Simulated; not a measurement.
## Deforming MgSe

```xyz
2
Lattice="0.0000 2.7255 2.7255 2.7255 0.0000 2.7255 2.7255 2.7255 0.0000" Properties=species:S:1:pos:R:3 pbc="T T T"
Mg    0.0000    0.0000    0.0000
Se    2.7255    2.7255    2.7255
```

Atom numbers follow the list: Mg1, Se2.

The cell is COD entry 9008673, as deposited and not checked against the literature; nothing was relaxed. It is an old determination, and later ones may differ.

Theory: DFT, PBE, all-electron PAW with datasets made for the crystal, scalar-relativistic.

The runs use a Γ-centred 8×8×8 k mesh, Fermi–Dirac smearing of 0.02 eV, cutoff 160 eV (chosen by the program for this cell), no spin polarisation.

The unchanged cell is at 2.02 GPa, so energy changes include a term −P ΔV where the volume moves.

Semilocal functionals give too small gaps.

x, y and z are the Cartesian axes of the cell as listed; fractional coordinates follow a strain, and an engineering shear is twice the off-diagonal strain component.

Vzz stands for the principal value of largest size of the field-gradient tensor, whatever its axis.

Task: With this change (xy engineering shear strain of -3 %), what becomes of the energy and stress and field gradients and gap?

Result: Energy change +3 meV/atom; stress change (xx, yy, zz, yz, xz, xy) 0.04, 0.04, -0.03, 0.00, 0.00, 1.32 GPa, compression positive; Vzz in 10²¹ V/m²: Mg1 0 → 0.08 (η = 0.93), Se2 0 → -1.88 (η = 0.95); gap on the k mesh 1.82 → 1.65 eV.

With x and y strained by -1.5 %, z held: energy change +13 meV/atom; stress change (xx, yy, zz, yz, xz, xy) 2.79, 2.79, 1.14, 0.00, 0.00, 0.00 GPa, compression positive; Vzz in 10²¹ V/m²: Mg1 0 → 0.24 (η = 0.00), Se2 0 → 0.20 (η = 0.00); gap on the k mesh 1.82 → 1.80 eV.

Task: With this change (atom 1 (Mg) moved by (0.1200, 0.0000, 0.0000) Å), what becomes of the energy and stress and forces and field gradients and gap?

Result: Energy change +9 meV/atom; stress change (xx, yy, zz, yz, xz, xy) 1.34, -0.10, -0.10, 0.00, 0.00, 0.00 GPa, compression positive; change of the force on Mg1 (-0.323, 0.000, 0.000) eV/Å; Vzz in 10²¹ V/m²: Mg1 0 → -0.12 (η = 0.00), Se2 0 → -0.39 (η = 0.00); gap on the k mesh 1.82 → 1.83 eV.

Task: What force constant does this one finite step give for Mg1 along its displacement (all its periodic images move with it)?

Result: k = −ΔF·u/|u|² = 2.69 eV/Å², so the force pulls the atom back.

Timing: 4 timed runs behind this (inputs of 2 atoms) took 4 to 5.2 s of wall time each, on one thread of Arm Neoverse V1 (where recorded). Some hosts were shared with other jobs. The program was a development build.
